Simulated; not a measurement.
The system is Si.

```xyz
1
Lattice="2.6205 0.0000 0.0000 -1.3103 2.2695 0.0000 0.0000 0.0000 2.4664" Properties=species:S:1:pos:R:3 pbc="T T T"
Si    0.0000    0.0000    0.0000
```

This isn't the form of Si at room conditions, which is diamond.

Base run:

- Program: an electronic-structure code
- Functional: RPBE
- Potentials or basis: built-in PAW
- Cutoff: 420 eV (not typed: the program's choice for these potentials)
- k mesh: 12 × 12 × 11
- Occupations: fermi-dirac, width 0.05 eV
- Spin: no spin polarisation

Its results: band gap on the k mesh none (metal or under the smearing width); pressure 4.6 GPa.

**Question.** The run is repeated on the same cell with these changes: functional from RPBE to LDA. What comes out?

**Answer.** Band gap on the k mesh none (metal or under the smearing width); pressure -1.0 GPa.

LDA binds more tightly than RPBE, so the same cell stands under less pressure.

Caveats: the PAW data sets come from PBE, with cores solved anew for the run's functional, which leaves a small shift of forces and pressure.

Wall times: RPBE band structure, 0.95 s; LDA band structure, 1.3 s. They ran on 2 threads of Arm Neoverse V1. Each time covers all that its run computed. The hosts were shared, so the times are rough. The program was a development build.
